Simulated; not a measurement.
**Ti$_{2}$Sn: hydrostatic pressure series**

All numbers below come from an electronic-structure code, DFT r2SCAN, scalar-relativistic, plane waves, PAW. (500 eV cutoff, 12×12×6 k-mesh, Gaussian smearing of 0.10 eV, no spin polarisation)

Starting point, cell and atoms relaxed:

```
Ti Sn
1.0
     4.73044    0.00000    0.00000
    -2.36522    4.09669    0.00000
     0.00000    0.00000    5.61756
Ti Sn
4 2
Direct
  0.33333 0.66667 0.75000
  0.66667 0.33333 0.25000
  0.00000 0.00000 0.00000
  0.00000 0.00000 0.50000
  0.33333 0.66667 0.25000
  0.66667 0.33333 0.75000
```

Cell and atoms are relaxed at each pressure within the symmetry of the start, at zero temperature, so transitions that lower the symmetry aren't seen. The k-mesh given is that at zero pressure and may differ at others. a, b and c are the lengths of the cell vectors above. ΔH is E + PV over the energy at zero pressure.

```tsv
P (GPa)	V (Å³/atom)	V/V0	a (Å)	b (Å)	c (Å)	ΔH (eV/atom)
-1	18.30	1.008	4.743	4.743	5.634	-0.114
0	18.14	1.000	4.730	4.730	5.618	0.000
1	18.00	0.992	4.718	4.718	5.601	0.113
4	17.60	0.970	4.684	4.684	5.557	0.446
12	16.71	0.921	4.606	4.606	5.457	1.301
25	15.63	0.861	4.507	4.507	5.331	2.613
50	14.20	0.782	4.369	4.369	5.153	4.932
90	12.72	0.701	4.219	4.219	4.952	8.279
```

Time and hardware: 8 of the runs behind this (inputs of 6 atoms) needed 3.1 to 5.5 min of wall time each (median 3.7 min), on one thread of Arm Neoverse V1 or Arm Neoverse V2. For example: r2SCAN cell relaxation, 4.6 min. The hosts were shared with other jobs. The program was a development build.
